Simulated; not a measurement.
## How far is PAW off for LaTl3?

```
CELL_PARAMETERS angstrom
4.79900 0.00000 0.00000
0.00000 4.79900 0.00000
0.00000 0.00000 4.79900
ATOMIC_POSITIONS crystal
La 0.00000 0.00000 0.00000
Tl 0.00000 0.50000 0.50000
Tl 0.50000 0.00000 0.50000
Tl 0.50000 0.50000 0.00000
```

Atom numbers follow the list: La1, Tl2, Tl3, Tl4.

The cell comes from COD entry 1538104, which wasn't checked; take it as a given geometry.

Spin–orbit coupling is left out, though it moves levels of the heavy atoms by tenths of an eV or more.

All numbers are computed: DFT, LDA, PAW with the program's default frozen-core files, scalar-relativistic; DFT, LDA, all-electron LAPW, scalar-relativistic.

For PAW: a Γ-centred 8×8×8 k mesh, Fermi–Dirac smearing of 0.05 eV, cutoff 420 eV, no spin polarisation; the PAW files were made with PBE, and the program remakes their frozen cores for this functional. LAPW targets a basis error of 1 meV/atom. The runs share mesh, smearing and spin set-up. Plane-wave (PAW) pressures include the program's estimate of the Pulay term.

Stress and pressure are positive in compression.

Levels count from the Fermi level.

PAW results:

```csv
quantity,PAW
pressure (GPa),-2.09
highest filled level at R (eV),-1.215
lowest empty level at R (eV),1.740
highest filled level at Γ (eV),-0.922
lowest empty level at Γ (eV),1.364
```

(1) What does LAPW (all electrons) give for the same quantities?

Results:

(1) 
```
                      quantity    LAPW
                pressure (GPa)   -2.07
highest filled level at R (eV)  -1.216
  lowest empty level at R (eV)   1.765
highest filled level at Γ (eV)  -0.922
  lowest empty level at Γ (eV)   1.383
```

Time and hardware: of two timed runs behind this (inputs of 4 atoms), the shorter took 13 s of wall time and the longer 66 s, on one thread of Intel Xeon at 2.7 GHz. Launch command: `dft run input.yaml --threads 1 --pin off --max-ram 4096MiB --backend cpu --events-out ev --progress --plain --runs-dir out`. The hosts were shared, so the times are rough. The program was a development build.
